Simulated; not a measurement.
## CrSiTe3: the effect of starting spin order

The system is CrSiTe3.

```
Te Cr Si
1.0
     3.41526    1.97180    7.25768
    -3.41526    1.97180    7.25768
     0.00000   -3.94360    7.25768
Te Cr Si
6 2 2
Direct
  0.43975 0.07765 0.72118
  0.07765 0.72118 0.43975
  0.72118 0.43975 0.07765
  0.27882 0.56025 0.92235
  0.92235 0.27882 0.56025
  0.56025 0.92235 0.27882
  0.66619 0.66619 0.66619
  0.33381 0.33381 0.33381
  0.05220 0.05220 0.05220
  0.94780 0.94780 0.94780
```

The cell is a database's computed one.

Alike in all runs:

| Property | Result |
| --- | --- |
| Program | unnamed code |
| Task | single point |
| Functional | PBEsol |
| Potentials or basis | built-in PAW |
| Cutoff | 420 eV (not typed: the program's choice for these potentials) |
| k mesh | 5 × 5 × 5 |
| Occupations | fermi-dirac, width 0.05 eV |

```tsv
starting spin order	spin	starting moments	energy over the lowest run (meV/atom)	gap on the mesh (eV)	pressure (GPa)	largest force (eV/Å)	final net moment (μB)	final largest site moment (μB)
spin off	no spin polarisation	-	?	?	?	?	?	?
fm	collinear spin, ferromagnetic start	[0.0, 0.0, 0.0, 0.0, 0.0, 0.0, 3.0, 3.0, 0.0, 0.0] μB	0.0	0.50	-2.0	0.33	6.00	3.07
ferromagnetic start, larger moments	collinear spin, ferromagnetic start	[0.0, 0.0, 0.0, 0.0, 0.0, 0.0, 4.5, 4.5, 0.0, 0.0] μB	0.0	0.50	-2.0	0.33	6.00	3.07
```

Task: What does the run with starting spin order spin off give?

Result: Energy over the lowest run 282.1 meV/atom; gap on the mesh none; pressure -4.7 GPa; largest force 0.59 eV/Å; final net moment 0.00 μB; final largest site moment 0.00 μB.

Caveats: the PAW data sets come from PBE, with cores solved anew for the run's functional, which leaves a small shift of forces and pressure; odd divisions of the mesh miss points on the zone boundary, where band edges often lie, so the gap on the mesh can be too wide (some runs); spin-orbit coupling is left out, which moves the levels of the heavy elements (some runs).

A k mesh can miss the band edges.

A gap of «none» marks a metal or a gap under the smearing width.

Time and hardware: 3 timed runs behind this (PBEsol single point; inputs of 10 atoms) took 10 to 40 s of wall time each, on 4 threads of Arm Neoverse V2. Launch command: `dft run input.yaml --threads 4 --pin off --max-ram 11264MiB --backend cpu --events-out ev --progress --plain --runs-dir out`. The hosts were shared, and the program was a development build.
